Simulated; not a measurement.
# CsI: substituted relatives

One table from this session's results is given with a row withheld; the runs are named, their logs left out.

Computed with an electronic-structure code (DFT PBEsol, scalar-relativistic, plane waves, PAW, unless a step's input says otherwise).

### The structure to begin with

It takes space group Fm-3m (No. 225, cubic). The conventional cell has a = 7.638 Å, b = 7.638 Å, c = 7.638 Å, α = 90.00°, β = 90.00°, γ = 90.00°. Cs (site symmetry m-3m) has 6 I at 3.82 Å as nearest neighbours. Around I (site symmetry m-3m) lie 6 Cs at 3.82 Å.

As a file:

```
CELL_PARAMETERS angstrom
0.00000 3.81880 3.81880
3.81880 0.00000 3.81880
3.81880 3.81880 0.00000
ATOMIC_POSITIONS crystal
Cs 0.00000 0.00000 0.00000
I 0.50000 0.50000 0.50000
```

It goes back to an entry of the Materials Project, which need not be the stable form.

This cell was relaxed beforehand with the same method: volume 55.69 Å³/atom, gap on the mesh 3.91 eV.

Set-up of the first run:

The input, input.yaml:

```yaml
crystal:
  lattice:
    - [0.0, 2.694402443, 2.694402443]
    - [2.694402443, 0.0, 2.694402443]
    - [2.694402443, 2.694402443, 0.0]
  atoms:
    - { symbol: Li, position: [0.0, 0.0, 0.0] }
    - { symbol: Cl, position: [0.5, 0.5, 0.5] }
basis:
  ecutwfc: 420
kpoints:
  mp_grid: { grid: [6, 6, 6] }
hamiltonian:
  xc: pbesol
scf:
  occupations: { method: gaussian, width: 0.1 }
output:
  forces: true
  stress: true
  eigenvalues: true
```

Steps of the session up to this table: Probe: one point at the start (LiCl); Full relaxation (LiCl); Relaxation repeated from the new cell (LiCl); The gap over the whole zone (LiCl); Quick check of gap, pressure and forces (LiF); A loose first relaxation (LiF); Full relaxation (LiF); Band edges over the zone (LiF).

One table of the session follows, with a row left open; its other results are not shown here.

Lengths are those of the vectors of the cell that was run:

| swap | volume (Å³/atom) | a (Å) | b (Å) | c (Å) | ΔH_f (eV/atom) |
| --- | --- | --- | --- | --- | --- |
| none | 55.69 | 5.401 | 5.401 | 5.401 | -1.541 |
| I → Br | 46.59 | 5.089 | 5.089 | 5.089 | -1.787 |
| Cs → Ba, I → Te | ? | ? | ? | ? | ? |
| Cs → Li, I → Br | 19.77 | 3.824 | 3.824 | 3.824 | -1.559 |
| I → Cl | 41.01 | 4.877 | 4.877 | 4.877 | -2.021 |
| Cs → Li, I → Cl | 16.25 | 3.582 | 3.582 | 3.582 | -1.886 |
| Cs → Li, I → F | 8.05 | 2.834 | 2.834 | 2.834 | -2.958 |

**Question.** Estimate the row for Cs → Ba, I → Te.

**Answer.** volume (Å³/atom): 41.82; a (Å): 4.909; b (Å): 4.909; c (Å): 4.909; ΔH_f (eV/atom): -1.794. In the column «volume (Å³/atom)» it lies between I → Cl (41.01) and I → Br (46.59).

Lengths are those of the computed cell. Formation energies count from the elements' standard states in the same functional (gases as molecules), at zero temperature and without zero-point motion. Rows of earlier swaps come from the sessions before.

Time and hardware: 18 timed runs behind this (inputs of 2 atoms) took 0.5 to 11 s of wall time each (median 3.1 s), on 1 to 2 threads of Intel Xeon Platinum 8259CL (Skylake/Cascade Lake), where recorded. Among them: PBEsol single point (2 runs), 0.5 to 0.64 s each on one thread; PBEsol cell relaxation (9 runs), 1.5 to 11 s each on 1 to 2 threads. Launch command of the longest: `dft run input.yaml --threads 2 --pin off --max-ram 5120MiB --backend cpu --events-out ev --progress --plain --runs-dir out`. This isn't a like-for-like benchmark. Some hosts were shared, and the program was a development build.
